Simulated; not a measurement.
# Relaxing MgRh

Level of theory: DFT PBEsol, scalar-relativistic, plane waves, PAW. Run with 420 eV cutoff, 14×14×14 k-mesh, Gaussian smearing of 0.10 eV, no spin polarisation.

What was changed: relaxed at 60 GPa.

Other phases may be more stable at this pressure.

Command:

```bash
dft run input.yaml --threads 1 --pin off --max-ram 2560MiB --backend cpu --events-out ev --progress --plain --runs-dir out
```

Input:

```yaml
crystal:
  lattice:
    - [2.8425083337, 0.0, 0.0]
    - [0.0, 2.8425083337, 0.0]
    - [0.0, 0.0, 2.8425083337]
  atoms:
    - { symbol: Mg, position: [0.0, 0.0, 0.0] }
    - { symbol: Rh, position: [0.5, 0.5, 0.5] }
basis:
  ecutwfc: 420
kpoints:
  mp_grid: { grid: [14, 14, 14] }
hamiltonian:
  xc: pbesol
scf:
  occupations: { method: gaussian, width: 0.1 }
output:
  forces: true
  stress: true
  eigenvalues: true
relax:
  adjacent_minimum: "off"
  f_tol: 0.008
  max_steps: 50
  cell: { stress_tol: 0.08, p_target: 60.0 }
```

F is the free energy. Steps run on the plane waves of an earlier cell, but the last one, and at times one on the way, on a freshly chosen basis, so a repeated geometry can differ a little in energy. The relaxation lowers the enthalpy F + PV at the target pressure, so F itself can rise.

Steps:

```csv
step,F − F(1) (eV),largest force component (eV/Å),V (Å³/atom),P (GPa)
1,0.0000,0.000,11.484,53.46
2,0.1660,0.000,11.250,60.70
3,0.1494,0.000,11.272,59.98
4,0.1496,0.000,11.272,59.98
```

Relaxed structure:

```xyz
2
Lattice="2.8250 0.0000 0.0000 0.0000 2.8250 0.0000 0.0000 0.0000 2.8250" Properties=species:S:1:pos:R:3 pbc="T T T"
Mg    0.0000    0.0000    0.0000
Rh    1.4125    1.4125    1.4125
```

It takes space group Pm-3m (No. 221, cubic). Conventional cell: a = 2.825 Å, b = 2.825 Å, c = 2.825 Å, α = 90.00°, β = 90.00°, γ = 90.00°. Mg (site symmetry m-3m) is surrounded by 8 Rh at 2.45 Å. Around Rh (site symmetry m-3m) lie 8 Mg at 2.45 Å.

The run converged. The run took 9.2 s on 1 thread of Arm Neoverse V2, with other jobs on the host, peak memory 0.33 GiB.